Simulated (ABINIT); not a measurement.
Runs of ABINIT 10.8.3 (patched build) on Te2Pd (Merenskyite). It takes space group P-3m1 (No. 164, trigonal). The conventional cell has a = 4.037 Å, b = 4.037 Å, c = 5.126 Å, α = 90.00°, β = 90.00°, γ = 120.00°. Te (site symmetry 3m) is surrounded by 3 Pd at 2.66 Å. Pd (site symmetry -3m) has 6 Te at 2.66 Å as nearest neighbours. 

| task | level | potentials or basis | k mesh | mesh quality | gap on the mesh (eV) | pressure (GPa) | largest force (eV/Å) |
| --- | --- | --- | --- | --- | --- | --- | --- |
| band structure | HCTH407 | JTH PAW PBE v2.0 | 8 × 8 × 5 | not flagged | none | 8.8 | 0.75 |
| single point | LDA | JTH PAW LDA v2.0 | 3 × 3 × 2 | coarse | none | 2.4 | 0.61 |
| band structure | WC | JTH PAW PBE v2.0 | 8 × 8 × 5 | not flagged | none | 4.0 | 0.92 |
| band structure | LDA-PZ | JTH PAW LDA v2.0 | 8 × 8 × 5 | not flagged | none | 1.2 | 0.70 |
| band structure | SOGGA | JTH PAW PBE v2.0 | 8 × 8 × 5 | not flagged | none | 1.9 | 0.79 |
| band structure | RPBE | JTH PAW PBE v2.0 | 8 × 8 × 5 | not flagged | none | 9.8 | 1.16 |
| band structure | revPBE | JTH PAW PBE v2.0 | 8 × 8 × 5 | not flagged | none | (b) | 1.14 |
| single point | PBEsol | JTH PAW PBE v2.0 | 5 × 5 × 3 | coarse | none | 3.4 | (a) |

Alike in all rows: no spin polarisation; cell as given; cutoff (eV) 626; smearing fermi-dirac 0.05 eV.

Q: Estimate the missing entries.

A: (a) 0.72; (b) 9.2.

Caveats: some runs use coarse meshes; the cell's inner coordinates are idealised or old, which leaves forces on the atoms; the PAW data sets were made with another functional, which shifts forces and pressure a little (some runs); spin-orbit coupling is left out, which moves the levels of the heavy elements (some runs).

A k mesh can miss the band edges, and the runs leave out spin-orbit coupling on Pd, Te.

A gap of «none» marks a metal or a gap under the smearing width.

Runs at the PBE level aren't shown here.

Time and hardware: 8 timed runs behind this (inputs of 3 atoms) needed 12 s to 4 min of wall time each (median 3.3 min), on one thread of Intel Xeon 6975P-C (Granite Rapids). For example: LDA single point, 12 s; PBEsol single point, 34 s; LDA-PZ band structure, 3.3 min; revPBE band structure, 3.3 min; WC band structure, 3.6 min; SOGGA band structure, 4 min. Launch command: `abinit run.abi > log 2>&1`. This isn't a like-for-like benchmark. The hosts were shared, so the times are rough.
